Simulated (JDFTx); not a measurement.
**LiO under changes of volume**

One of the cells (8.175 Å³/atom); the others are scaled copies at fixed shape and fractional positions:

```
O Li
1.0
     2.53812    0.00000    0.00000
     0.00000    2.53812    0.00000
     0.00000    0.00000    2.53812
O Li
1 1
Direct
  0.00000 0.00000 0.00000
  0.50000 0.50000 0.50000
```

The cell comes from a database or a generator and needn't be the stable form of this composition.

```yaml
Program: JDFTx 1.7.0 (patched build)
Functional: PBEsol
Potentials_or_basis: PseudoDojo-SR-PBEsol-0.4.1-standard with smoothed tails
Cutoff: 1143 eV
Density_cutoff: 9143 eV
k_mesh: 10 × 10 × 10
Occupations: fermi-dirac, width 0.05 eV
Spin: no spin polarisation
```

| volume (Å³/atom) | energy over the lowest point (meV/atom) | pressure (GPa) |
| --- | --- | --- |
| 7.685 | 0.00 | -3.7 |
| 7.848 | 4.64 | -5.3 |
| 8.012 | 10.89 | -6.8 |
| 8.175 | 18.56 | -8.1 |
| 8.339 | 27.50 | -9.3 |
| 8.502 | ? | ? |
| 8.666 | 48.64 | -11.3 |

Question: What does the run at 8.502 Å³/atom give?

Answer: Energy over the lowest point 37.57 meV/atom; pressure -10.3 GPa.

Worked out: A Birch-Murnaghan fit of order 3 (a polynomial in V^(-2/3)) to the other rows has no minimum within the range. It gives 37.54 meV/atom at 8.502 Å³/atom, against the run's 37.57, and -dE/dV = -10.4 GPa, against -10.3.

Energies are extrapolated to zero smearing.

Caveats: an odd number of electrons without spin polarisation forces a metal; a magnetic or distorted state may lie lower.

Cost: 7 timed runs behind this (PBEsol equation of state; inputs of 2 atoms) took 15 to 20 s of wall time each (median 16 s), on one thread of Intel Xeon Platinum 8488C (Sapphire Rapids). Launch command: `jdftx -c 1 -i LiO.in -o LiO.out`. The hosts were shared with other jobs, which can slow a run.
